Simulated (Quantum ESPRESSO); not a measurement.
Runs of Quantum ESPRESSO 7.5 on Sn2Ir. It takes space group Fm-3m (No. 225, cubic). The conventional cell has a = 6.338 Å, b = 6.338 Å, c = 6.338 Å, α = 90.00°, β = 90.00°, γ = 90.00°. Ir (site symmetry m-3m) has 8 Sn at 2.74 Å as nearest neighbours. Sn (site symmetry -43m) has 4 Ir at 2.74 Å as nearest neighbours. 

```tsv
task	level	potentials or basis	form of the LDA correlation	gap on the mesh (eV)	pressure (GPa)	V0 of scaled cells (Å³/atom)	B0 (GPa)
band structure	PBEsol	GBRV 1.5 PBEsol	-	none	0.0	-	-
single point	PBEsol	GBRV 1.5 PBEsol	-	none	0.0	-	-
equation of state	PBEsol	GBRV 1.5 PBEsol	-	-	-	21.25	127
equation of state	LDA	GBRV 1.5 LDA	PZ81	-	-	20.83	(a)
```

Alike in all rows: no spin polarisation; cell as given; k mesh 7 × 7 × 7; cutoff (eV) 925; smearing fermi-dirac 0.05 eV.

Task: Fill in the values left out.

Result: (a) 134.

Caveats: some levels on the path didn't converge (some runs); spin-orbit coupling is left out, which moves the levels of the heavy elements (some runs).

A k mesh can miss the band edges, and the runs leave out spin-orbit coupling on Ir, Sn.

A gap of «none» marks a metal or a gap under the smearing width.

Wall-clock times with 3 atoms in the input: PBEsol single point, 60 s; PBEsol band structure, 2 min; LDA equation of state, 4.7 min; PBEsol equation of state, 4.9 min. They ran on 2 MPI ranks of AMD EPYC 7R43 (Zen 3). Each time covers all that its run computed. The hosts were shared, so the times are rough.
